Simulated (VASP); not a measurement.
The system is B5W2.

```
W B
1.0
     1.50550    0.86920    6.97667
    -1.50550    0.86920    6.97667
     0.00000   -1.73840    6.97667
W B
2 5
Direct
  0.92500 0.92500 0.92500
  0.07500 0.07500 0.07500
  0.50000 0.50000 0.50000
  0.66700 0.66700 0.66700
  0.33300 0.33300 0.33300
  0.81400 0.81400 0.81400
  0.18600 0.18600 0.18600
```

- Program: VASP 6.6.1
- Task: relaxation of cell and atoms
- Functional: PBE
- Potentials or basis: VASP PAW PBE potentials, release 64 (W_sv, B)
- Cutoff: 900 eV
- k mesh: 7 × 7 × 7
- Occupations: fermi-dirac, width 0.05 eV
- Spin: no spin polarisation

At the start: pressure 28.7 GPa; volume 7.83 Å³/atom.

**Question.** How do energy, volume and symmetry change on relaxing?

**Answer.** Over 10 steps the energy falls by 58.3 meV/atom and the volume is 8.45 Å³/atom (+8.0 %); space group R-3m (No. 166, to 0.05 Å).

Step by step:
```csv
step,energy change (eV),largest force (eV/Å),pressure (GPa),volume (Å³)
1,0.0000,0.4856,28.66,54.78
2,0.3474,0.1700,-29.30,66.64
3,-0.3900,0.3031,-1.27,59.43
4,-0.3903,0.3067,-0.55,59.30
5,-0.3902,0.3091,-0.06,59.21
6,-0.4033,0.1792,0.38,59.13
7,-0.4055,0.0956,0.73,59.07
8,-0.4070,0.0373,-0.90,59.38
9,-0.4071,0.0444,-0.63,59.32
10,-0.4078,0.0192,0.14,59.18
```

Final structure:
```
CELL_PARAMETERS angstrom
1.54848 0.89402 7.12462
-1.54848 0.89402 7.12462
0.00000 -1.78803 7.12462
ATOMIC_POSITIONS crystal
W 0.92361 0.92361 0.92361
W 0.07639 0.07639 0.07639
B 0.50000 0.50000 0.50000
B 0.66898 0.66898 0.66898
B 0.33102 0.33102 0.33102
B 0.81477 0.81477 0.81477
B 0.18523 0.18523 0.18523
```

Timing: the PBE cell relaxation behind this (7 atoms in its input) took 45 min on one MPI rank of AMD EPYC 9R45 (Zen 5). Command: `mpirun -np 1 vasp_std > vasp.out`. The host was shared with other jobs, which can slow a run.
